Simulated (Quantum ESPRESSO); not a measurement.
BaO:

```
Ba O
1.0
     0.00000    2.75000    2.75000
     2.75000    0.00000    2.75000
     2.75000    2.75000    0.00000
Ba O
1 1
Direct
  0.00000 0.00000 0.00000
  0.50000 0.50000 0.50000
```

Base run:

| Item | Value |
| --- | --- |
| Program | Quantum ESPRESSO 7.5 |
| Functional | PBEsol |
| Potentials or basis | PseudoDojo 0.4.1 SR PBEsol standard |
| Cutoff | 1143 eV |
| Density cutoff | 4572 eV |
| k mesh | 8 × 8 × 8 |
| Occupations | fermi-dirac, width 0.05 eV |
| Spin | no spin polarisation |

Its results: band gap on the k mesh 1.83 eV, direct; pressure 0.3 GPa.

Problem. The run is repeated on the same cell with these changes: functional from PBEsol to LDA; potentials or basis from PseudoDojo 0.4.1 SR PBEsol standard to PseudoDojo 0.4.1 SR LDA standard. What comes out?

Solution. Band gap on the k mesh 1.80 eV, direct; pressure -2.1 GPa.

Caveats: this release of the barium file is off; spin-orbit coupling is left out, which moves the levels of the heavy elements.

Wall time of the runs with 2 atoms in the input: LDA band structure, 62 s; PBEsol band structure, 62 s. They ran on one thread of Arm Neoverse V1. Each time covers all that its run computed. The hosts were shared with other jobs.
